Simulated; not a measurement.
# TiAg (P4/nmm): tuning preconditioner

Aim: find the choice of preconditioner that runs TiAg fastest, at r2SCAN. This setting moves, with any that are tied to it; all else stays.

Program: an electronic-structure code. These are calculated values, not measurements. Logs are shortened: lines on timing, memory, paths and dates and some standing lists are left out, and cuts for length are marked.

**1. The crystal as given**

It takes space group P4/nmm (No. 129, tetragonal). Conventional cell: a = 2.904 Å, b = 2.904 Å, c = 8.133 Å, α = 90.00°, β = 90.00°, γ = 90.00°. Ag (site symmetry 4mm) is surrounded by 8 Ag at 2.90 to 2.91 Å and 4 Ti at 2.93 Å. Around Ti (site symmetry 4mm) lie 8 Ti at 2.79 to 2.90 Å and 4 Ag at 2.93 Å.

The cell comes from a database or a generator and needn't be the stable form of this composition.

**2. With preconditioner auto**

File input.yaml:

```yaml
crystal:
  lattice:
    - [2.90381219, 0.0, 0.0]
    - [0.0, 2.90381219, 0.0]
    - [0.0, 0.0, 8.13270293]
  atoms:
    - { symbol: Ag, position: [0.5, 0.0, 0.6267486] }
    - { symbol: Ag, position: [0.0, 0.5, 0.3732514] }
    - { symbol: Ti, position: [0.5, 0.0, 0.116512] }
    - { symbol: Ti, position: [0.0, 0.5, 0.883488] }
hamiltonian:
  xc: r2scan
  pseudopotentials: { kind: paw_fr }
magnetization:
  noncollinear: true
  spin_orbit: true
kpoints:
  mp_grid: { grid: [8, 8, 3] }
scf:
  occupations: { method: methfessel_paxton, width: 0.05 }
  mixing: { preconditioner: auto }
output:
  forces: true
  stress: true
  eigenvalues: true
```

Potentials or basis: built-in PAW.

The run is started by

```
> dft run input.yaml --threads 8 --pin off --max-ram 65536MiB --backend cpu --events-out ev --progress --plain --runs-dir out
```

The log of the run:

```text
Warning: RAYON_NUM_THREADS=56 ignored (pool sized by the plan → 8); use --threads N
Engine: dft, aarch64-unknown-linux-gnu
Pseudopotentials: kind: paw_fr
Pseudopotential: Ag, paw_fr, valence charge 19, recommended cutoff 500 eV (meta_gga), Ag.paw#standard-fr
Pseudopotential: Ti, paw_fr, valence charge 12, recommended cutoff 500 eV (meta_gga), Ti.paw#standard-fr
Functional definition: r2SCAN
[... 82 lines left out ...]
        0.000000       0.000000      -0.205546
  P = ⅓ Tr σ = -0.1307 GPa (-1.307 kbar)
--- Band table (eV; the first three rows and the last of 30) ---
  k-point 0: bands = ["-79.4203", "-79.4203", "-79.4097", "-79.4097", "-45.4973", "-45.4973", "-45.4618", "-45.4618", "-43.8683", "-43.8683", "-43.7377", "-43.7377", "-40.5075", "-40.5075", "-40.4475", "-40.4475", "-40.4420", "-40.4420", "-40.4145", "-40.4145", "-19.4660", "-19.4660", "-19.1844", "-19.1844", "-18.8530", "-18.8530", "-18.6871", "-18.6871", "-18.5438", "-18.5438", "-18.4961", "-18.4961", "7.8973", "7.8973", "8.8707", "8.8707", "8.9644", "8.9644", "9.6490", "9.6490", "9.8788", "9.8788", "10.4773", "10.4773", "10.6543", "10.6543", "10.7889", "10.7889", "11.4000", "11.4000", "11.4155", "11.4155", "11.5086", "11.5086", "11.8003", "11.8003", "11.8568", "11.8568", "13.9519", "13.9519", "14.4596", "14.4596", "15.7411", "15.7411", "16.7653", "16.7653", "16.7938", "16.7938", "17.2290", "17.2290", "18.0900", "18.0900", "18.2053", "18.2053", "18.5174", "18.5174"]
  k-point 1: bands = ["-79.4203", "-79.4203", "-79.4097", "-79.4097", "-45.4973", "-45.4973", "-45.4618", "-45.4618", "-43.8683", "-43.8683", "-43.7377", "-43.7377", "-40.5075", "-40.5075", "-40.4475", "-40.4475", "-40.4420", "-40.4420", "-40.4145", "-40.4145", "-19.4660", "-19.4660", "-19.1844", "-19.1844", "-18.8530", "-18.8530", "-18.6871", "-18.6871", "-18.5439", "-18.5439", "-18.4962", "-18.4962", "8.1077", "8.1077", "8.8507", "8.8507", "8.9676", "8.9676", "9.5228", "9.5228", "9.6440", "9.6440", "10.1732", "10.1732", "10.6467", "10.6467", "10.6546", "10.6546", "11.3866", "11.3866", "11.4155", "11.4155", "11.5075", "11.5075", "11.8558", "11.8558", "12.7984", "12.7984", "13.9625", "13.9625", "14.5624", "14.5624", "15.7308", "15.7308", "16.6227", "16.6227", "16.7989", "16.7989", "16.8257", "16.8257", "17.9390", "17.9390", "18.0907", "18.0907", "18.4633", "18.4633"]
  k-point 2: bands = ["-79.4191", "-79.4191", "-79.4093", "-79.4093", "-45.4986", "-45.4986", "-45.4659", "-45.4659", "-43.8572", "-43.8572", "-43.7364", "-43.7364", "-40.5074", "-40.5074", "-40.4576", "-40.4576", "-40.4412", "-40.4412", "-40.4207", "-40.4207", "-19.4685", "-19.4685", "-19.2186", "-19.2186", "-18.8509", "-18.8509", "-18.7119", "-18.7119", "-18.5550", "-18.5550", "-18.5146", "-18.5146", "8.2275", "8.2275", "8.9784", "8.9784", "9.1731", "9.1731", "9.7184", "9.7184", "9.9775", "9.9775", "10.3434", "10.3434", "10.5754", "10.5754", "10.9770", "10.9770", "11.1902", "11.1902", "11.2713", "11.2713", "11.5509", "11.5509", "11.7190", "11.7190", "12.3005", "12.3005", "14.0882", "14.0882", "14.5851", "14.5851", "15.8290", "15.8290", "16.7680", "16.7680", "16.8110", "16.8110", "17.0373", "17.0373", "17.5871", "17.5871", "17.7525", "17.7525", "18.6811", "18.6811"]
  k-point 29: bands = ["-79.4038", "-79.4038", "-79.4038", "-79.4038", "-45.5159", "-45.5159", "-45.5159", "-45.5159", "-43.7184", "-43.7184", "-43.7184", "-43.7184", "-40.5229", "-40.5229", "-40.5229", "-40.5229", "-40.4859", "-40.4859", "-40.4859", "-40.4859", "-19.5341", "-19.5341", "-19.5341", "-19.5341", "-18.9194", "-18.9194", "-18.9194", "-18.9194", "-18.7237", "-18.7237", "-18.7237", "-18.7237", "8.9612", "8.9612", "8.9612", "8.9612", "9.1667", "9.1667", "9.1667", "9.1667", "10.6196", "10.6196", "10.6196", "10.6196", "11.0420", "11.0420", "11.0420", "11.0420", "12.2178", "12.2178", "12.2178", "12.2178", "13.6655", "13.6655", "13.6655", "13.6655", "14.3986", "14.3986", "14.3986", "14.3986", "16.1668", "16.1668", "16.1668", "16.1668", "18.1455", "18.1455", "18.1455", "18.1455", "18.9606", "18.9606", "18.9606", "18.9606", "19.2558", "19.2558", "19.2558", "19.2558"]
```

It took 19 s on 8 threads of Arm Neoverse N1, host not shared; peak memory 1.4 GiB.

Results:

| Property | Result |
| --- | --- |
| Free energy | -20199.9416 eV |
| Pressure | -0.1 GPa |
| Largest force | 0.034 eV/Å |
| Band gap on the k mesh | none (metal or under the smearing width) |

**3. With preconditioner none**

input.yaml, as its differences from that of step 2:

```diff
@@ -20,3 +20,3 @@
   occupations: { method: methfessel_paxton, width: 0.05 }
-  mixing: { preconditioner: auto }
+  mixing: { preconditioner: none }
 output:
```

Potentials or basis: built-in PAW.

The run is started by

```
> dft run input.yaml --threads 8 --pin off --max-ram 65536MiB --backend cpu --events-out ev --progress --plain --runs-dir out
```

Run time: 29 s. Hardware: 8 threads of Arm Neoverse N1, host not shared; peak memory 1.4 GiB.

It converged, with:

```yaml
Free_energy: -20199.9416 eV
Pressure: -0.1 GPa
Largest_force: 0.034 eV/Å
Band_gap_on_the_k_mesh: none (metal or under the smearing width)
```

**4. With preconditioner kerker**

input.yaml, as its differences from that of step 3:

```diff
@@ -20,3 +20,3 @@
   occupations: { method: methfessel_paxton, width: 0.05 }
-  mixing: { preconditioner: none }
+  mixing: { preconditioner: kerker }
 output:
```

The run is started by

```
> dft run input.yaml --threads 8 --pin off --max-ram 65536MiB --backend cpu --events-out ev --progress --plain --runs-dir out
```

It took 19 s on 8 threads of Arm Neoverse N1, host not shared; peak memory 1.4 GiB.

The run converged. Its results:

```
Free energy            : -20199.9416 eV
Pressure               : -0.1 GPa
Largest force          : 0.034 eV/Å
Band gap on the k mesh : none (metal or under the smearing width)
```

**5. With preconditioner kerker_dos**

input.yaml, as its differences from that of step 4:

```diff
@@ -20,3 +20,3 @@
   occupations: { method: methfessel_paxton, width: 0.05 }
-  mixing: { preconditioner: kerker }
+  mixing: { preconditioner: kerker_dos }
 output:
```

The run is started by

```
> dft run input.yaml --threads 8 --pin off --max-ram 65536MiB --backend cpu --events-out ev --progress --plain --runs-dir out
```

It took 19 s on 8 threads of Arm Neoverse N1, host not shared; peak memory 1.4 GiB.

The run converged. Its results:

| Property | Result |
| --- | --- |
| Free energy | -20199.9416 eV |
| Pressure | -0.1 GPa |
| Largest force | 0.035 eV/Å |
| Band gap on the k mesh | none (metal or under the smearing width) |

**6. With preconditioner resta**

input.yaml, as its differences from that of step 5:

```diff
@@ -20,3 +20,3 @@
   occupations: { method: methfessel_paxton, width: 0.05 }
-  mixing: { preconditioner: kerker_dos }
+  mixing: { preconditioner: resta }
 output:
```

Potentials or basis: built-in PAW.

The run is started by

```
> dft run input.yaml --threads 8 --pin off --max-ram 65536MiB --backend cpu --events-out ev --progress --plain --runs-dir out
```

It took 29 s on 8 threads of Arm Neoverse N1, host not shared; peak memory 1.4 GiB.

Results (log left out):

```
Free energy            : -20199.9416 eV
Pressure               : -0.1 GPa
Largest force          : 0.034 eV/Å
Band gap on the k mesh : none (metal or under the smearing width)
```

**7. With preconditioner local_kerker**

input.yaml, as its differences from that of step 6:

```diff
@@ -20,3 +20,3 @@
   occupations: { method: methfessel_paxton, width: 0.05 }
-  mixing: { preconditioner: resta }
+  mixing: { preconditioner: local_kerker }
 output:
```

The run is started by

```
> dft run input.yaml --threads 8 --pin off --max-ram 65536MiB --backend cpu --events-out ev --progress --plain --runs-dir out
```

It took 20 s on 8 threads of Arm Neoverse N1, host not shared; peak memory 1.4 GiB.

The run converged. Its results:

```
Free energy            : -20199.9416 eV
Pressure               : -0.1 GPa
Largest force          : 0.035 eV/Å
Band gap on the k mesh : none (metal or under the smearing width)
```

**8. With preconditioner ldos**

input.yaml, as its differences from that of step 7:

```diff
@@ -20,3 +20,3 @@
   occupations: { method: methfessel_paxton, width: 0.05 }
-  mixing: { preconditioner: local_kerker }
+  mixing: { preconditioner: ldos }
 output:
```

The run is started by

```
> dft run input.yaml --threads 8 --pin off --max-ram 65536MiB --backend cpu --events-out ev --progress --plain --runs-dir out
```

Run time: 18 s. Hardware: 8 threads of Arm Neoverse N1, host not shared; peak memory 1.4 GiB.

The run converged. Its results:

```yaml
Free_energy: -20199.9416 eV
Pressure: -0.1 GPa
Largest_force: 0.035 eV/Å
Band_gap_on_the_k_mesh: none (metal or under the smearing width)
```

**9. Summary**

```
preconditioner  energy less the last converged row (meV/atom)  SCF cycles  wall time (s)  peak memory (GiB)
          auto                                           0.00          13             19                1.4
          none                                           0.00          16             29                1.4
        kerker                                           0.00          14             19                1.4
    kerker_dos                                           0.00          14             19                1.4
         resta                                           0.00          16             29                1.4
  local_kerker                                           0.00          12             20                1.4
          ldos                                           0.00          13             18                1.4
```

Fastest here: ldos (18 s), level within noise with auto, kerker, kerker_dos, local_kerker; slowest of those that converged: none (29 s). These are single runs, one after another on one machine, so differences under about a fifth mean little.

Caveats: the PAW data sets come from PBE, with cores solved anew for the run's functional, which leaves a small shift of forces and pressure.
